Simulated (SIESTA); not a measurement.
## In2Pt (Damiaoite) under changes of volume

One of the cells (21.479 Å³/atom); the others are scaled copies at fixed shape and fractional positions:

```
CELL_PARAMETERS angstrom
0.00000 3.18200 3.18200
3.18200 0.00000 3.18200
3.18200 3.18200 0.00000
ATOMIC_POSITIONS crystal
Pt 0.00000 0.00000 0.00000
In 0.75000 0.75000 0.75000
In 0.25000 0.25000 0.25000
```

```yaml
Program: SIESTA 5.4.2
Functional: LDA
Potentials_or_basis: PseudoDojo 0.4 standard (LDA files)
Basis: DZP (energy shift 0.003 Ry; two zetas on semicore shells)
Grid_cutoff: 800 Ry
Energy_shift: 0.003 Ry
k_mesh: 7 × 7 × 7
Occupations: fermi-dirac, width 0.05 eV
Spin: no spin polarisation
```

| volume (Å³/atom) | energy over the lowest point (meV/atom) | pressure (GPa) |
| --- | --- | --- |
| 20.190 | 18.18 | 6.3 |
| 20.620 | 5.32 | 3.3 |
| 21.049 | 0.00 | 0.6 |
| 21.479 | 1.46 | -1.7 |
| 21.908 | 8.81 | -3.8 |
| 22.338 | ? | ? |
| 22.767 | 38.50 | -7.1 |

Q: What does the run at 22.338 Å³/atom give?

A: Energy over the lowest point 21.40 meV/atom; pressure -5.5 GPa.

Worked out: A Birch-Murnaghan fit of order 3 (a polynomial in V^(-2/3)) to the other rows has its minimum at 21.17 Å³/atom with B0 = V·E''(V) = 119 GPa and B' = 5.2. It gives 21.37 meV/atom at 22.338 Å³/atom, against the run's 21.40, and -dE/dV = -5.6 GPa, against -5.5.

Energies are extrapolated to zero smearing.

Caveats: short orbitals over semicore shells can move pressures by several GPa; the basis of atomic orbitals isn't converged, which shifts pressures, moduli and gaps.

Time and hardware: 7 timed runs behind this (LDA single point; inputs of 3 atoms) took 2.1 to 2.6 min of wall time each (median 2.3 min), on one thread of Arm Neoverse V2. Launch command of the longest: `siesta < In2Pt.fdf > In2Pt.out 2>&1`. The hosts were shared, so the times are rough.
